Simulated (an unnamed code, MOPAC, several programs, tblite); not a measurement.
# What each method gives for RbLuSe2 (R-3m)

A 4-atom cell of RbLuSe2 from a published structure, relaxed with r2SCAN in the unnamed code, was computed with several methods. Space group R-3m (No. 166), trigonal; a = 4.141 Å, c = 23.792 Å in the conventional setting, 29.45 Å³ an atom. Rb is surrounded by 6 Se at 3.41 Å; Lu is surrounded by 6 Se at 2.84 Å; Se is surrounded by 3 Lu at 2.84 Å and 3 Rb at 3.41 Å. No spin polarisation; the structure comes from an open crystallographic database, the properties from the calculation.

```cif
data_structure
_symmetry_space_group_name_H-M 'R-3m:H'
_symmetry_Int_Tables_number 166
_cell_length_a 4.1415
_cell_length_b 4.1415
_cell_length_c 23.7916
_cell_angle_alpha 90.000
_cell_angle_beta 90.000
_cell_angle_gamma 120.000
_cell_volume 353.40
loop_
_atom_site_label
_atom_site_type_symbol
_atom_site_symmetry_multiplicity
_atom_site_Wyckoff_symbol
_atom_site_fract_x
_atom_site_fract_y
_atom_site_fract_z
_atom_site_occupancy
Rb1 Rb 3 a 0.00000 0.00000 0.00000 1
Lu1 Lu 3 b 0.33333 0.66667 0.16667 1
Se1 Se 6 c 0.00000 0.00000 0.23089 1
```

Gaps and times are for a single point on this cell; volume and bulk modulus come from each method's own relaxation or energy curve at fixed shape, which is too stiff where a cell has free coordinates or axes. Times are rough, from shared hosts (Arm Neoverse V1), and each method has its own mesh and cell size. A double dagger marks a value from a curve with shape and coordinates held. GFN1-xTB (tblite) and PM7 (MOPAC): levels, charges or heat of formation failed a check of plausibility, so no values are given. PM7 (MOPAC), GFN1-xTB (tblite), GFN2-xTB (tblite) treat a cluster of cells at its zone centre, which samples few k points: where these miss a band edge, the gap comes out too large for that reason alone. Gaps from k meshes are read at a limited set of points (mesh, symmetry points, PBE's band edges), so each method's own least gap may be somewhat smaller. xTB and the PM methods were fitted mostly to molecules, and can miss a solid's gap by electronvolts. d marks a direct gap, i an indirect one (no mark: not told apart), a dash a value that wasn't computed or didn't pass its checks.

```csv
method,kind,gap (eV),own volume (Å³/atom),bulk modulus (GPa),atoms computed,processor time
light PBE (260 eV and a coarse mesh),light plane-wave,1.96 i,–,–,4,3 s
GFN1-xTB (tblite),tight binding,–,–,–,108,–
GFN2-xTB (tblite),tight binding,3.00,29.67‡,28‡,108,–
PBE,semilocal,1.95 i,30.03,45‡,4,22 s
r2SCAN,semilocal,2.36 i,29.45,49‡,4,49 s
PM7 (MOPAC),semi-empirical,–,–,–,108,–
```

Against r2SCAN (2.36 eV) and with closed or daggered gaps left aside, the nearest gap at the points sampled is that of light PBE (260 eV and a coarse mesh) (-0.40 eV) and the farthest that of GFN2-xTB (tblite) (+0.64 eV). r2SCAN is only a yardstick of convenience: semilocal gaps usually lie below measured ones, which GLLB-SC and hybrids aim to mend.

Volumes against r2SCAN's: PBE +2.0 %.

Runs without a result: GLLB-SC (GPAW) (single point), PBE/single zeta (GPAW) (single point).

The runs are scalar-relativistic, without spin-orbit coupling.
